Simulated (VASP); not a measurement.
This VASP 6.6.1 run on MnS needs a look.

File INCAR:

```
SYSTEM = MnS
ALGO = Damped
EDIFF = 1E-8
ENCUT = 520
GGA = PS
ISIF = 2
ISMEAR = -5
LASPH = .TRUE.
LCHARG = .FALSE.
LDAU = .TRUE.
LDAUJ = 0 0
LDAUL = 2 -1
LDAUPRINT = 1
LDAUTYPE = 2
LDAUU = 4.5 0
LEFG = .TRUE.
LMAXMIX = 4
LNONCOLLINEAR = .TRUE.
LORBIT = 11
LREAL = .FALSE.
LWAVE = .FALSE.
MAGMOM = 2.309 2.309 2.309 -2.309 -2.309 -2.309 0 0 0 0 0 0
NELM = 65
PREC = Accurate
SIGMA = 0.05
TIME = 8.0
```

The input KPOINTS:

```
k-points
0
G
  10 10 10
  0 0 0
```

POSCAR

```
MnS
1.0
    4.5923200746      2.2961600373      2.2961600373
    2.2961600373      4.5923200746      2.2961600373
    2.2961600373      2.2961600373      4.5923200746
Mn S
2 2
Direct
    0.0000000000      0.0000000000      0.0000000000
    0.5000000000      0.5000000000      0.5000000000
    0.3750000000      0.3750000000      0.3750000000
    0.8750000000      0.8750000000      0.8750000000
```

Potentials or basis: VASP PAW PBE potentials, release 64 (Mn_pv, S).

Launch:

```bash
$ cat potpaw_PBE.64/Mn_pv/POTCAR potpaw_PBE.64/S/POTCAR > POTCAR
$ mpirun -np 1 vasp_ncl > vasp.out
```

OUTCAR:

```text
SYSTEM = MnS
   EDIFF = 1E-8
   ENCUT = 520
   GGA = PS
   ISIF = 2
   ISMEAR = -5
   LASPH = .TRUE.
   LNONCOLLINEAR = .TRUE.
   LORBIT = 11
   LREAL = .FALSE.
   NELM = 65
[... 341 lines left out ...]
  o =  0.3645  v =  0.0000  0.3418 -0.0945  0.7301 -0.3020 -0.0000  0.1251 -0.1034  0.2709 -0.1311      0.0000 -0.0000  0.1880 -0.0100  0.0562 -0.0000  0.1251  0.0342  0.2636 -0.0900
  o =  0.3645  v =  0.0000  0.8196  0.0394 -0.3045  0.1259 -0.0000  0.3000  0.0431 -0.1130  0.0547      0.0000 -0.0000 -0.0784  0.0042 -0.0234 -0.0000  0.3000 -0.0143 -0.1099  0.0375
  o =  0.3645  v =  0.8881 -0.0000 -0.0000  0.0000 -0.0000  0.3251 -0.0000 -0.0000  0.0000 -0.0000      0.0000  0.0000  0.0000 -0.0000  0.0000  0.3251 -0.0000  0.0000  0.0000 -0.0000
  o =  0.3645  v =  0.0000 -0.0000  0.6515  0.1838 -0.1220  0.0000 -0.0000  0.4406  0.0504 -0.0107      0.0000  0.0000 -0.5522  0.0460 -0.0927  0.0000  0.0000  0.0363  0.0841 -0.0786
  o =  0.6884  v =  0.0000 -0.0007 -0.2484 -0.1009  0.2943  0.0000  0.0009  0.6297  0.2553 -0.3815      0.0000 -0.0000  0.2125  0.0860  0.0151  0.0000  0.0009  0.0490  0.0204 -0.4226
  o =  0.6884  v =  0.0000 -0.0280  0.1422  0.2188  0.3323  0.0000  0.0382 -0.4182 -0.3924 -0.4241      0.0000  0.0000 -0.1639 -0.0685  0.0218  0.0000  0.0382  0.0296 -0.2053 -0.4837
  o =  0.6884  v = -0.4597  0.0000  0.0000 -0.0000  0.0000  0.6280  0.0000  0.0000 -0.0000  0.0000      0.0000 -0.0000 -0.0000  0.0000 -0.0000  0.6280  0.0000 -0.0000 -0.0000  0.0000
  o =  0.6884  v =  0.0000  0.1854 -0.2084  0.3485 -0.0964 -0.0000 -0.2533  0.3540 -0.4571  0.1232      0.0000 -0.0000  0.0507  0.0139 -0.0061 -0.0000 -0.2533  0.2155 -0.4949  0.1400
  o =  0.6884  v =  0.0000 -0.4197 -0.1012  0.1395 -0.0652  0.0000  0.5733  0.1832 -0.1762  0.0833      0.0000 -0.0000  0.0330  0.0105 -0.0042  0.0000  0.5733  0.0931 -0.2050  0.0948

 number of electron      38.0000000 magnetization       0.0000000      0.0000000      0.0000000

 Free energy of the ion-electron system (eV)
  ---------------------------------------------------
  ext. energy  EPLUGINS =         0.00000000
  ---------------------------------------------------
  free energy    TOTEN  =       183.98054961 eV

  energy without entropy =      183.98054961  energy(sigma->0) =      183.98054961
```

On the terminal:

```text
POSCAR found type information on POSCAR MnS
[... 32 lines left out ...]
 -----------------------------------------------------------------------------
```

**Question.** How did it end, and where is the flaw?

**Answer.** The run was cut off at its time limit. The input holds a flaw that was put in on purpose: damping step far too long (ALGO = Damped; TIME = 8).

Cost: the VASP run behind this (4 atoms in its input, 2 SCF iterations) was stopped at its time limit after 6 min of wall time on one MPI rank of Intel Xeon Platinum 8559C (Emerald Rapids). The host was shared, so the time is rough.
